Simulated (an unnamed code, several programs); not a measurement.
A 12-atom cell of ZrO2 started from a crystallographic database, relaxed with PBE in the unnamed code (plane waves, PAW): space group P2_1/c (No. 14), monoclinic; a = 5.190 Å, b = 5.242 Å, c = 5.378 Å, β = 99.7° in the conventional setting, 12.02 Å³ an atom. Around Zr lie 7 O at 2.06–2.30 Å; around O lie 4 Zr at 2.17–2.30 Å; around O lie 3 Zr at 2.06–2.17 Å. The cell was then scaled with its shape and fractional coordinates held, which makes it stiffer than a relaxed compression. Calculated for a static, non-magnetic cell.

```tsv
V (Å³/atom)	E (meV/atom)
11.298	33.39
12.019	0.00
12.380	7.09
12.740	27.01
```

(1) Pass a cubic E = c₀ + c₁u + c₂u² + c₃u³, with u = V − 12.109 Å³, through these points.

(2) Where is the minimum, and what bulk modulus follows?

(3) Predict the energy and the pressure at the withheld volume, 11.658 Å³.

Answers

(1) c₀ = 0.44, c₁ = +9.966, c₂ = 55.951, c₃ = -7.9383 (meV and Å³).

(2) dE/du = 0 at u = -0.087, so V₀ = 12.02 Å³. B = V₀ d²E/dV² = 12.02 × (2c₂ + 6c₃u) = 12.02 × 116.067 = 1395 meV/Å³, and 1 meV/Å³ is 0.16022 GPa: 224 GPa. A third-order Birch-Murnaghan fit to all five points gives 12.02 Å³ and 222 GPa.

(3) With u = -0.451: E ≈ 8.05 meV and P = −dE/dV ≈ +7.27 GPa. The run gives 7.89 meV and, from its stress, +7.21 GPa.

Timing: 5 of the runs behind this (PBE single point; inputs of 12 atoms) took 14 to 17 s of wall time each (median 16 s), on 2 threads of Arm Neoverse N1. Launch command: `dft run input.yaml --threads 2 --pin off --max-ram 3686MiB --backend cpu --events-out ev --progress --plain --runs-dir out`. The hosts were shared, so the times are rough. The unnamed code was a development build.
